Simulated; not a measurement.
Runs of the program on MgO2. The structure is cubic, space group Pa-3 (No. 205). Conventional cell: a = 4.829 Å, b = 4.829 Å, c = 4.829 Å, α = 90.00°, β = 90.00°, γ = 90.00°. Mg (site symmetry -3) has 6 O at 2.07 Å as nearest neighbours. Around O (site symmetry 3) lie 1 O at 1.50 Å. The cell is a database's computed one.

```tsv
task	level	cell	cutoff (eV)	smearing	points for each segment of the path	gap on the mesh (eV)	pressure (GPa)	relaxed volume (Å³/atom)	largest force (eV/Å)
relaxation of cell and atoms	PBEsol+D4	relaxed	420	fermi-dirac 0.05 eV	-	4.00	0.0	9.36	-
relaxation of cell and atoms	BLYP	relaxed	420	fermi-dirac 0.05 eV	-	3.76	0.0	9.96	-
single point	PBE	as given	420	gaussian 0.014 eV	-	3.98	5.6	-	0.08
single point	PBE	as given	420	gaussian 0.012 eV	-	3.98	5.6	-	0.08
single point	PBE	as given	420	gaussian 0.013 eV	-	3.98	5.6	-	0.08
relaxation of cell and atoms	revPBE+D4	relaxed	420	fermi-dirac 0.05 eV	-	3.93	0.0	9.64	-
relaxation of cell and atoms	BLYP+D3(BJ)	relaxed	420	fermi-dirac 0.05 eV	-	3.93	0.0	9.48	-
band structure	r2SCAN	as given	500	fermi-dirac 0.05 eV	10	(c)	(b)	-	(a)
```

Alike in all rows: potentials or basis built-in PAW; no spin polarisation; k mesh 6 × 6 × 6.

Estimate the missing entries.

(a) 0.21; (b) 0.2; (c) 4.65.

Caveats: the PAW data sets come from PBE, with cores solved anew for the run's functional, which leaves a small shift of forces and pressure (some runs); the plane-wave basis is chosen anew once the cell has moved, so the energies of steps on either side of that aren't comparable (some runs).

A k mesh can miss the band edges.

Wall time of the runs with 12 atoms in the input: PBE single point (3 runs), 2.2 to 4.1 s each; revPBE+D4 cell relaxation, 15 s; BLYP cell relaxation, 15 s; BLYP+D3(BJ) cell relaxation, 16 s; PBEsol+D4 cell relaxation, 20 s; r2SCAN band structure, 20 s. They ran on 4 threads of various Arm Neoverse processors. Each time covers all that its run computed. The hosts were shared, and the program was a development build.
